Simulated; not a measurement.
# What moves the field gradients of BaGaBO3F2?

Cell of run 1: an entry of the Crystallography Open Database (COD), taken as it stands.

```
CELL_PARAMETERS angstrom
4.90700 0.00000 0.00000
-2.45350 4.24959 0.00000
0.00000 0.00000 9.62000
ATOMIC_POSITIONS crystal
Ba 0.00000 0.00000 0.00000
Ba 0.00000 0.00000 0.50000
Ga 0.33333 0.66667 0.25000
Ga 0.66667 0.33333 0.75000
B 0.66667 0.33333 0.25000
B 0.33333 0.66667 0.75000
O 0.37750 0.31140 0.25000
O 0.06610 0.37750 0.75000
O 0.68860 0.06610 0.25000
O 0.62250 0.68860 0.75000
O 0.93390 0.62250 0.25000
O 0.31140 0.93390 0.75000
F 0.33333 0.66667 0.04570
F 0.66667 0.33333 0.54570
F 0.66667 0.33333 0.95430
F 0.33333 0.66667 0.45430
```

Atom numbers follow the list; atoms alike are taken as one site, whose name carries the number of the first.

Relaxed positions (PBE, cell held):

```
CELL_PARAMETERS angstrom
4.90700 0.00000 0.00000
-2.45350 4.24959 0.00000
0.00000 0.00000 9.62000
ATOMIC_POSITIONS crystal
Ba 0.00000 0.00000 0.00000
Ba 0.00000 0.00000 0.50000
Ga 0.33333 0.66667 0.25000
Ga 0.66667 0.33333 0.75000
B 0.66667 0.33333 0.25000
B 0.33333 0.66667 0.75000
O 0.37283 0.30607 0.25000
O 0.06676 0.37283 0.75000
O 0.69393 0.06676 0.25000
O 0.62717 0.69393 0.75000
O 0.93324 0.62717 0.25000
O 0.30607 0.93324 0.75000
F 0.33333 0.66667 0.04417
F 0.66667 0.33333 0.54417
F 0.66667 0.33333 0.95583
F 0.33333 0.66667 0.45583
```

All runs are DFT with the program (plane waves and PAW, scalar-relativistic unless spin–orbit coupling is named, Γ-centred meshes, Fermi–Dirac smearing where given) in this cell.

Run 1: PBE, atoms as given; 420 eV, 5×5×2 k-points, smearing 0.02 eV.
Run 2: PBE, atoms relaxed; 420 eV, 5×5×2 k-points, smearing 0.02 eV.
Run 3: r2SCAN, at the relaxed atoms; 500 eV, 5×5×2 k-points, smearing 0.02 eV.

(1) What does each run give, and what moves the gradients most?

Answers

(1) 

```csv
run,Ba V_zz (η),Ga V_zz (η),O V_zz (η),F V_zz (η)
1,-0.62 (0.00),5.53 (0.00),7.17 (0.04),6.23 (0.00)
2,-1.18 (0.00),5.49 (0.00),7.21 (0.10),6.40 (0.00)
3,-1.43 (0.00),5.90 (0.00),7.27 (0.09),6.35 (0.00)
```

V_zz in 10²¹ V/m²; 4 of the 5 sets of like atoms are followed. Against run 1, the gradient tensors on these sites move by at most 0.56 in run 2 (Ba), 0.81 in run 3 (Ba). Taken one at a time, the positions of the atoms (as given or relaxed) move the tensors on these sites by up to 0.56 (largest principal value of the change, on Ba), the functional (r2SCAN with its higher cutoff) by 0.41 (Ga).

Without spin–orbit coupling (the program notes it for Ba) the gradients can shift by some per cent, and by up to a factor of two, as the program warns. In runs 1, 3 the atoms aren't at the calculated equilibrium (largest force 0.50, 0.34 eV/Å).

Run times: 3 timed runs behind this (inputs of 16 atoms) took 15 to 37 s of wall time each, on one thread of Arm Neoverse V2. Launch command: `dft run input.yaml --threads 1 --pin off --max-ram 2560MiB --backend cpu --events-out ev --progress --plain --runs-dir out`. The hosts were shared, so the times are rough. The program was a development build.
